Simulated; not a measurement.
**SiO2 with nitrogen replacing O — gradients around a point defect**

Defect: nitrogen replacing O, cell charge -1, 24 atoms; a supercell of SiO2 (space group Ima2) built from a COD entry (perhaps calculated rather than measured), with the ions relaxed around the defect (PBE).

```xyz
24
Lattice="-5.1085 3.9790 2.4783 10.2170 -7.9579 4.9565 5.1085 3.9790 -2.4783" Properties=species:S:1:pos:R:3 pbc="T T T"
Si    1.0922    2.9000    2.5137
Si    6.1337   -1.1660    4.9310
Si    4.0370    1.1227    0.0369
Si    9.2277   -2.8108    2.4290
Si    4.0285    2.8937    2.4875
Si    9.1804   -1.1592    4.9605
Si    0.9932    1.1803    0.0379
Si    6.1760   -2.8672    2.4224
O     0.7730    1.4963    3.3614
O     5.8779   -2.4591    5.8883
O     4.3301    2.4471    0.9134
O     9.4939   -1.5271    3.4090
O    -0.8327    5.4821    0.9343
O     4.4005    1.5142    3.3634
O     0.7315    2.4936    0.9314
O     5.8836   -1.5681    3.3842
N     2.5642    3.5504    2.7852
O     7.6544   -0.6040    5.1288
O     2.4975    0.6004    0.2348
O     7.7179   -3.3550    2.6738
O     4.9553   -0.1079    0.4640
O    10.2361   -3.9794    2.9166
O    -0.0400    0.0138    0.4698
O     5.2751   -4.0910    2.9081
```

Atom numbers follow the list; atoms alike are taken as one site, whose name carries the number of the first.

The defect sits at fractional position (0.0081, 0.4065, 0.6971).

Computed with an electronic-structure code: DFT, PBE, plane waves and PAW, scalar-relativistic, 420 eV cutoff, Γ-centred 4×2×3 k-points, Fermi–Dirac smearing 0.01 eV, cell charge -1.

V_zz is the principal component of the electric field gradient with the largest magnitude, η = (V_xx − V_yy)/V_zz and C_Q = eQV_zz/h.

Moments used: Q(14N) = 20.44 mb; Q(17O) = -25.58 mb. A dash for C_Q marks nuclei without such a moment.

The last gradient column comes from a run on the pure host: its own cell of 12 atoms at the same lattice, PBE, 6×6×6 k-points, ions relaxed with PBE. Small differences can come from the two k-meshes.

(1) What gradients do the nuclei at and around the defect feel?

Results:

(1) The run is not spin-polarised.

| site | atoms alike | distance (Å) | to the next image (Å) | V_zz (10²¹ V/m²) | η | C_Q (MHz) | V_zz (η) in the pure host |
| --- | --- | --- | --- | --- | --- | --- | --- |
| N | 1 | 0.00 | 6.93 | 2.52 | 0.66 | 1.25 | O 8.62 (0.35) |
| Si1 | 1 | 1.63 | 5.64 | -5.62 | 0.07 | – | -0.65 (0.77) |
| Si5 | 1 | 1.63 | 5.39 | -5.56 | 0.14 | – | -0.65 (0.77) |
| O24 | 1 | 2.73 | 5.09 | 8.90 | 0.30 | -5.51 | 9.50 (0.17) |
| O21 | 1 | 2.74 | 4.95 | 9.16 | 0.28 | -5.67 | 9.50 (0.17) |
| O9 | 1 | 2.79 | 4.28 | 8.32 | 0.39 | -5.14 | 8.86 (0.32) |
| Si6 | 1 | 4.95 | 5.52 | 0.67 | 0.81 | – | -0.65 (0.77) |
| O22 | 1 | 5.10 | 5.47 | 9.33 | 0.17 | -5.77 | 9.50 (0.17) |

The nearest sites are listed, then the nearest (where missing) and the farthest of each element: 8 of 24 sites, with |V_zz| up to 9.58 on the others.

Against the pure host, among the host's own atoms, the gradient tensor moves most on Si1 at 1.63 Å, by 5.63 along its most changed direction (V_zz from -0.65 to -5.62, now along another axis); on O22, the farthest listed (5.10 Å), it moves by 0.60. On Si1, Si5 and Si6 the largest value lies along another axis than in the host, so the two V_zz can't be compared directly.

The impurity has 2 Si at 1.63 Å, angle 128°.

The defect repeats with the cell of 24 atoms, so it feels its images. Si6 and O22 lie about as near to a second image as to the first, so V_zz and η there (zeros too) aren't those beside a lone defect. The shape of the repeated cell lowers the symmetry of the defect's site from m to 1, so η and the spread among like neighbours partly reflect the cell. A uniform background compensates the cell's charge.

Of two timed runs behind this (inputs of 12 to 24 atoms), the shorter needed 3.6 min of wall time and the longer 4.3 min, on one thread of Arm Neoverse N1 or Arm Neoverse V2. Launch command: `dft run input.yaml --threads 1 --pin off --max-ram 3072MiB --backend cpu --events-out ev --progress --plain --runs-dir out`. The machines were shared with other jobs. The program was a development build.
